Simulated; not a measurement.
Relaxed structure of COS on the (111) surface of Au, one molecule per 29.2 Å² (the molecule's atoms stand last):

```xyz
15
Lattice="5.8028 0.0000 0.0000 -2.9014 5.0254 0.0000 0.0000 0.0000 23.3029" Properties=species:S:1:pos:R:3 pbc="T T T"
Au    1.4507    0.8376    8.0000
Au    0.0000    3.3502    8.0000
Au    4.3521    0.8376    8.0000
Au    2.9014    3.3502    8.0000
Au    2.9033    1.6766   10.4923
Au    1.4535    4.1912   10.4962
Au    0.0003    1.6753   10.4951
Au   -1.4507    4.1902   10.4990
Au   -1.4492    2.5160   12.9942
Au    0.0050    0.0056   12.9979
Au    1.4532    2.5129   12.9735
Au    2.9054    0.0027   12.9934
O     1.5626    2.7805   16.5271
C     2.1469    3.7845   16.3980
S     2.9276    5.1278   16.1957
```

Level of theory: DFT PBE+D3(BJ), scalar-relativistic, plane waves, PAW. Plane waves to 420 eV, a k mesh through Γ of 4×4×1 on the computed 15-atom cell and Gaussian smearing (0.10 eV); no spin polarisation. A dipole correction removes the field between periodic images along c.

The slab and the molecular layer are also computed alone at these places.

Question: How does the adsorption energy per molecule split into interaction and deformation?

Answer: E_ads = -0.398 eV: interaction of the rigid parts -0.342 eV, deformation of the slab +0.005 eV, deformation of the molecule with its lateral interactions -0.061 eV.

Question: How much charge moves across the plane at z = 14.60 Å, midway between slab and molecule?

Answer: About 0.03 electrons a cell move down to the slab; half the integral of |Δρ| is 0.08 e.

Question: How does the density difference (whole less rigid parts, positive where electrons gather), summed over the plane, run along c?

Answer:
```tsv
z (Å)	Δρ (e/Å)
6.12	0.001
6.26	0.001
6.55	0.001
6.70	0.001
6.85	0.001
6.99	0.000
7.28	-0.001
7.43	-0.001
7.57	-0.001
7.72	-0.001
8.01	-0.003
8.16	-0.002
8.30	0.000
8.59	0.001
8.74	0.001
8.88	0.001
9.03	0.002
9.32	0.002
9.47	0.002
9.61	0.001
9.90	-0.001
10.05	-0.001
10.20	-0.001
10.34	-0.001
10.63	-0.001
10.78	0.001
10.92	0.003
11.07	0.004
11.36	0.005
11.51	0.005
11.65	0.005
11.94	0.001
12.09	-0.003
12.23	-0.008
12.38	-0.011
12.67	-0.002
12.82	0.006
12.96	0.009
13.11	0.009
13.40	0.014
13.54	0.016
13.69	0.018
13.98	0.022
14.13	0.025
14.27	0.027
14.42	0.029
14.71	0.023
14.86	0.014
15.00	0.002
15.15	-0.011
15.44	-0.037
15.58	-0.044
15.73	-0.042
16.02	-0.016
16.17	-0.004
16.31	-0.001
16.46	-0.003
16.75	-0.012
16.89	-0.013
17.04	-0.011
17.33	-0.005
17.48	-0.003
17.62	-0.001
17.77	-0.001
18.06	0.000
18.21	0.000
18.35	0.000
18.50	0.000
18.79	0.000
18.93	0.000
```

Wall-clock times, where recorded: PBE+D3(BJ) cell relaxation, 4 s; PBE+D3(BJ) single point (3 runs, 3 to 15 atoms), 2.3 to 27 s each; PBE+D3(BJ) relaxation (4 runs, 3 to 15 atoms), 15 s to 9.5 min each. They ran on 4 threads of Arm Neoverse V1 or Arm Neoverse V2. Launch command of the longest: `dft run input.yaml --threads 4 --pin off --max-ram 10240MiB --backend cpu --events-out ev --progress --plain --runs-dir out`. This isn't a like-for-like benchmark. The hosts were shared, and the program was a development build.
